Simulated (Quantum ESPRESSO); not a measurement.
# LaN: dielectric tensor and Born charges under several settings

```xyz
4
Lattice="4.4585 0.0000 0.0000 0.0000 4.4585 0.0000 0.0000 0.0000 3.7561" Properties=species:S:1:pos:R:3 pbc="T T T"
La    0.0000    2.2292    2.7739
La    2.2292    0.0000    0.9822
N     0.0000    0.0000    0.0000
N     2.2292    2.2292    0.0000
```

The cell comes from a database or a generator and needn't be the stable form of this composition.

All runs used Quantum ESPRESSO 7.5; potentials GBRV 1.5 LDA; given cell; no spin polarisation; cutoff 612 eV; occupations smeared at first, fixed for the response.

| level | k mesh (s: shifted) | pressure (GPa) | ε∞ (diagonal) | Born charge of atom 1 (e) | sum of the Born charges (e) |
| --- | --- | --- | --- | --- | --- |
| LDA | 2 × 2 × 2s | -6.0 | 10.85, 10.85, 7.67 | 3.52 | -0.95 |
| LDA | 4 × 4 × 4s | -6.2 | 11.05, 11.05, 7.46 | 4.02 | -0.10 |
| LDA | 6 × 6 × 6s | ? | ? | ? | ? |
| LDA | 6 × 6 × 8s | -6.3 | 10.69, 10.69, 7.54 | 4.01 | 0.01 |
| LDA | 8 × 8 × 10s | -6.3 | 10.76, 10.76, 7.54 | 4.01 | -0.01 |

**Question.** What stands in the row left open?

**Answer.** Pressure -6.3 GPa; ε∞ 10.69, 10.69, 7.55; Born charge of atom 1 4.01 e; sum of the Born charges 0.01 e.

Caveats: some runs use coarse meshes; the cell is more than 3 GPa from zero pressure, which shifts response properties.

For the row left open. Caveat: the cell is more than 3 GPa from zero pressure, which shifts response properties.

Time and hardware: 5 timed runs behind this (inputs of 4 atoms) took 5.7 to 29 min of wall time each (median 14 min), on one thread of Intel Xeon at 2.5 GHz (Skylake/Cascade Lake). The hosts were shared with other jobs, which can slow a run.
